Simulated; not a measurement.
**Li2PtF6: a single-point run**

The task is a single point on Li2PtF6 that gives the gradients at the nuclei.

Program: an electronic-structure code. Level of theory: Kohn-Sham DFT, with the functional, basis and potentials that each input names (as first typed). These are calculated values, not measurements.

1 further run of the same task is left out (it didn't finish).

## (1) The structure to begin with

It takes space group P4_2/mnm (No. 136, tetragonal). The conventional cell has a = 4.643 Å, b = 4.643 Å, c = 9.123 Å, α = 90.00°, β = 90.00°, γ = 90.00°. Li (site symmetry 2mm) is surrounded by 6 F at 2.00 to 2.06 Å. Around Pt (site symmetry mmm) lie 6 F at 1.94 Å. F (site symmetry m) has 1 Pt at 1.94 Å and 2 Li at 2.01 to 2.06 Å as nearest neighbours. Around F (site symmetry m2m) lie 1 Pt at 1.94 Å and 2 Li at 2.00 Å.

As a file:

```cif
data_structure
_symmetry_space_group_name_H-M 'P4_2/mnm'
_symmetry_Int_Tables_number 136
_cell_length_a 4.6427
_cell_length_b 4.6427
_cell_length_c 9.1234
_cell_angle_alpha 90.000
_cell_angle_beta 90.000
_cell_angle_gamma 90.000
_cell_volume 196.65
loop_
_atom_site_label
_atom_site_type_symbol
_atom_site_symmetry_multiplicity
_atom_site_Wyckoff_symbol
_atom_site_fract_x
_atom_site_fract_y
_atom_site_fract_z
_atom_site_occupancy
Li1 Li 4 e 0.50000 0.50000 0.16200 1
Pt1 Pt 2 a 0.00000 0.00000 0.00000 1
F1 F 8 j 0.19390 0.19390 0.15990 1
F2 F 4 g 0.70420 0.29580 0.00000 1
```

## (2) The calculation

input.yaml reads:

```yaml
crystal:
  lattice:
    - [4.6427, 0.0, 0.0]
    - [0.0, 4.6427, 0.0]
    - [0.0, 0.0, 9.1234]
  atoms:
    - { symbol: Li, position: [0.5, 0.5, 0.162] }
    - { symbol: Li, position: [0.0, 0.0, 0.662] }
    - { symbol: Li, position: [0.0, 0.0, 0.338] }
    - { symbol: Li, position: [0.5, 0.5, 0.838] }
    - { symbol: Pt, position: [0.0, 0.0, 0.0] }
    - { symbol: Pt, position: [0.5, 0.5, 0.5] }
    - { symbol: F, position: [0.1939, 0.1939, 0.1599] }
    - { symbol: F, position: [0.3061, 0.6939, 0.6599] }
    - { symbol: F, position: [0.8061, 0.8061, 0.1599] }
    - { symbol: F, position: [0.6939, 0.3061, 0.6599] }
    - { symbol: F, position: [0.6939, 0.3061, 0.3401] }
    - { symbol: F, position: [0.8061, 0.8061, 0.8401] }
    - { symbol: F, position: [0.3061, 0.6939, 0.3401] }
    - { symbol: F, position: [0.1939, 0.1939, 0.8401] }
    - { symbol: F, position: [0.7042, 0.2958, 0.0] }
    - { symbol: F, position: [0.2042, 0.2042, 0.5] }
    - { symbol: F, position: [0.2958, 0.7042, 0.0] }
    - { symbol: F, position: [0.7958, 0.7958, 0.5] }
kpoints:
  mp_grid: { grid: [5, 5, 3] }
scf:
  occupations: { method: fermi_dirac, width: 0.02 }
  max_iter: 100
hamiltonian:
  xc: pbe
  pseudopotentials: { kind: paw }
  hubbard: { sites: [{ species: Pt, l: d, u_eff: 20.0 }] }
output:
  forces: true
  stress: true
  populations: true
  efg: { quadrupole_moments_barn: { Li: -0.0401 }, contact_densities: true }
```

Command:

```
$ dft run input.yaml --threads 1 --pin off --max-ram 2560MiB --backend cpu --events-out ev --progress --plain --runs-dir out
```

What happens when this is run?

This run ends as converged, with warnings (gradients without spin orbit). That alone doesn't make the input a sound one.

Look at the input: hamiltonian.hubbard.sites is [{species: Pt, l: d, u_eff: 20.0}]. A U of this value distorts the shell's occupations and the levels near the Fermi energy.

To check: delete hamiltonian.hubbard.sites.

Time and hardware: of two timed runs behind this (inputs of 18 atoms), the shorter took 8.5 s of wall time and the longer 13 s, on one thread of AMD EPYC 9R14 (Zen 4). The hosts were shared, so the times are rough. The program was a development build.
